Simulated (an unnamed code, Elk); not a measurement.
# unnamed-code LAPW against Elk on TlPd3

```yaml
crystal:
  lattice:
    - [-2.07300, 2.07300, 3.74850]
    - [2.07300, -2.07300, 3.74850]
    - [2.07300, 2.07300, -3.74850]
  atoms:
    - { symbol: Tl, position: [0.00000, 0.00000, 0.00000] }
    - { symbol: Pd, position: [0.75000, 0.25000, 0.50000] }
    - { symbol: Pd, position: [0.25000, 0.75000, 0.50000] }
    - { symbol: Pd, position: [0.50000, 0.50000, 0.00000] }
```

Atom numbers follow the list: Tl1, Pd2, Pd3, Pd4.

The cell comes from COD entry 1522856, which wasn't checked; take it as a given geometry.

Spin polarisation is left out, and whether a magnetic state lies lower isn't shown here.

Spin–orbit coupling is left out, though it moves levels of the heavy atoms by tenths of an eV or more.

Levels of theory: DFT, PBE, all-electron LAPW, scalar-relativistic (unnamed code); DFT, PBE, all-electron APW+lo, Dirac cores, scalar-relativistic bands (Elk 11.2.3 with local patches).

For LAPW: a Γ-centred 12×12×12 k mesh, Fermi–Dirac smearing of 0.08 eV, basis error target 1 meV/atom, no spin polarisation. Elk uses a Γ-centred 11×11×11 k mesh, Fermi–Dirac smearing of 0.0544 eV, R·Kmax = 8 on the mean sphere radius, lmax = 10.

Levels are in eV from the Fermi level of each run, named by the unnamed code's filling and matched by band index.

```json
{"quantity": "third level below zero at Γ (0.000, 0.000, 0.000)", "unnamed code": "-0.803", "Elk": "-0.784", "difference": "+0.019"}
{"quantity": "highest filled level at Γ (0.000, 0.000, 0.000)", "unnamed code": "-0.330", "Elk": "-0.307", "difference": "+0.023"}
{"quantity": "lowest empty level at Γ (0.000, 0.000, 0.000)", "unnamed code": "2.543", "Elk": "2.555", "difference": "+0.012"}
{"quantity": "third empty level at Γ (0.000, 0.000, 0.000)", "unnamed code": "5.803", "Elk": "5.835", "difference": "+0.032"}
{"quantity": "third level below zero at M (0.500, 0.500, -0.500)", "unnamed code": "-0.336", "Elk": "-0.297", "difference": "+0.039"}
{"quantity": "highest filled level at M (0.500, 0.500, -0.500)", "unnamed code": "-0.322", "Elk": "-0.293", "difference": "+0.029"}
{"quantity": "lowest empty level at M (0.500, 0.500, -0.500)", "unnamed code": "0.681", "Elk": "0.685", "difference": "+0.004"}
{"quantity": "third empty level at M (0.500, 0.500, -0.500)", "unnamed code": "5.460", "Elk": "5.475", "difference": "+0.015"}
{"quantity": "third level below zero at S0 (-0.326, 0.326, 0.326)", "unnamed code": "-0.367", "Elk": "-0.343", "difference": "+0.024"}
{"quantity": "lowest empty level at S0 (-0.326, 0.326, 0.326)", "unnamed code": "3.699", "Elk": "3.714", "difference": "+0.015"}
```

(1) How closely do the listed levels (all under 8 eV) agree, and where least?

## Answers

(1) On average within 21 meV; the largest difference is 39 meV, for the third level below zero at M (0.500, 0.500, -0.500). Mesh, smearing or basis can differ between the runs, so the differences give a measure of numerical error and don't rank the programs.

Wall time with 4 atoms in the input: unnamed code, 6.5 min on one thread of Arm Neoverse V2. Some hosts were shared with other jobs. The unnamed code was a development build.
